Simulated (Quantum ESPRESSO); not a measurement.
## SiTe2 under changes of volume

One of the cells (29.516 Å³/atom); the others are scaled copies at fixed shape and fractional positions:

```xyz
3
Lattice="3.8005 0.0000 0.0000 -1.9002 3.2913 0.0000 0.0000 0.0000 7.0791" Properties=species:S:1:pos:R:3 pbc="T T T"
Te    1.9002    1.0971    1.6041
Te    0.0000    2.1942    5.4750
Si    0.0000    0.0000    0.0000
```

The cell comes from a database or a generator and needn't be the stable form of this composition.

* Program: Quantum ESPRESSO 7.5
* Functional: PBE
* Potentials or basis: SSSP 1.3 efficiency PBE
* Cutoff: 748 eV
* Density cutoff: 5987 eV
* k mesh: 8 × 8 × 4
* Occupations: fermi-dirac, width 0.05 eV
* Spin: no spin polarisation

```csv
volume (Å³/atom),energy over the lowest point (meV/atom),pressure (GPa)
27.745,?,?
28.336,15.01,3.2
28.926,5.59,1.9
29.516,0.75,0.7
30.107,0.00,-0.3
30.697,2.91,-1.2
31.287,9.09,-2.1
```

Q: What does the run at 27.745 Å³/atom give?

A: Energy over the lowest point 29.56 meV/atom; pressure 4.7 GPa.

Worked out: A Birch-Murnaghan fit of order 3 (a polynomial in V^(-2/3)) to the other rows has its minimum at 29.92 Å³/atom with B0 = V·E''(V) = 52 GPa and B' = 4.7 at fixed shape and positions, which overstates the stiffness. It gives 29.58 meV/atom at 27.745 Å³/atom, against the run's 29.56, and -dE/dV = 4.7 GPa, against 4.7.

Energies are extrapolated to zero smearing.

Caveats: this functional lacks dispersion, which binds the layers, so the pressure and a relaxed spacing across them are unreliable.

Run times: 7 timed runs behind this (PBE single point; inputs of 3 atoms) took 18 to 23 s of wall time each (median 20 s), on 2 MPI ranks of Intel Xeon Platinum 8488C (Sapphire Rapids). Launch command: `OMP_NUM_THREADS=1 mpirun -n 2 pw.x -nk 2 -in pw.in > pw.out`. The hosts were shared, so the times are rough.
